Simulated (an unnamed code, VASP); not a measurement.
This is a calculation of CaF3 for the unnamed code.

input.yaml

```yaml
crystal:
  lattice:
    - [-1.873736191, 1.873736191, 3.1791278905]
    - [1.873736191, -1.873736191, 3.1791278905]
    - [1.873736191, 1.873736191, -3.1791278905]
  atoms:
    - { symbol: Ca, position: [0.0, 0.0, 0.0] }
    - { symbol: F, position: [0.5, 0.5, 0.0] }
    - { symbol: F, position: [0.25, 0.75, 0.5] }
    - { symbol: F, position: [0.75, 0.25, 0.5] }
kpoints:
  mp_grid: { grid: [10, 10, 10] }
scf:
  occupations: { method: fermi_dirac, width: 0.05 }
hamiltonian:
  xc: pbesol
  pseudopotentials: { kind: all_electron, lapw: { basis_error: 0.001 } }
output:
  forces: true
  stress: true
  eigenvalues: true
```

Potentials or basis: all-electron LAPW, scalar-relativistic.

Command:

```sh
$ dft run input.yaml --threads 2 --pin off --max-ram 8192MiB --backend cpu --events-out ev --progress --plain --runs-dir out
```

Task: Translate it to VASP 6.6.1. Potentials there: VASP PAW PBE potentials, release 64 (Ca_sv, F).

Result: As run (the cutoff follows the program's own potentials):

INCAR

```
SYSTEM = CaF3
PREC     = Accurate       ! precision mode
ENCUT    = 520            ! plane-wave cutoff, eV
EDIFF    = 1E-7           ! SCF threshold, eV
ISMEAR   = -1             ! smearing method
SIGMA    = 0.05           ! smearing width, eV
LREAL    = .FALSE.        ! projectors in reciprocal space
LASPH    = .TRUE.         ! aspherical terms in the spheres
NELM     = 60             ! most SCF steps
ALGO     = Normal         ! electronic algorithm
ISIF     = 2              ! what is computed and relaxed
LWAVE    = .FALSE.        ! write WAVECAR
LCHARG   = .TRUE.         ! write CHGCAR
GGA      = PS             ! functional
LELF     = .TRUE.         ! ELF
LVHAR    = .TRUE.       
NBANDS   = 24             ! bands
```

The input KPOINTS:

```
Automatic mesh
0
G
  10 10 10
  0 0 0
```

The input POSCAR:

```
CaF3
1.0
   -1.8737361910      1.8737361910      3.1791278905
    1.8737361910     -1.8737361910      3.1791278905
    1.8737361910      1.8737361910     -3.1791278905
Ca F
1 3
Direct
    0.0000000000      0.0000000000      0.0000000000
    0.5000000000      0.5000000000      0.0000000000
    0.2500000000      0.7500000000      0.5000000000
    0.7500000000      0.2500000000      0.5000000000
```

Potentials or basis: VASP PAW PBE potentials, release 64 (Ca_sv, F).

Command:

```bash
$ cat potpaw_PBE.64/Ca_sv/POTCAR potpaw_PBE.64/F/POTCAR > POTCAR
$ mpirun -np 1 vasp_std > vasp.out
```

Both were run:

|  | VASP | unnamed code | unnamed code less VASP |
| --- | --- | --- | --- |
| gap on the k mesh at the Fermi level (eV) | none | none | - |
| pressure (GPa) | -0.5 | -0.5 | +0.03 |
| largest component of the traceless stress (GPa) | 0.62 | 0.64 | +0.025 |

A gap of «none» marks a metal or a gap that the smearing closes. The unnamed code ran all-electron here, so the differences hold the error of VASP's frozen core and of both bases.

Caveats: an odd number of electrons without spin polarisation forces a metal; a magnetic or distorted state may lie lower; the PAW data sets were made with another functional, which shifts forces and pressure a little (VASP).

Cost of the runs:

- unnamed code: 23 s of wall time on 2 threads of an Arm Neoverse V1, started by `dft run input.yaml --threads 2 --pin off --max-ram 8192MiB --backend cpu --events-out ev --progress --plain --runs-dir out`.

Each time is that of a single run on a host shared with other jobs, which can slow it. A run may also have computed things that aren't shown. The unnamed code was a development build.
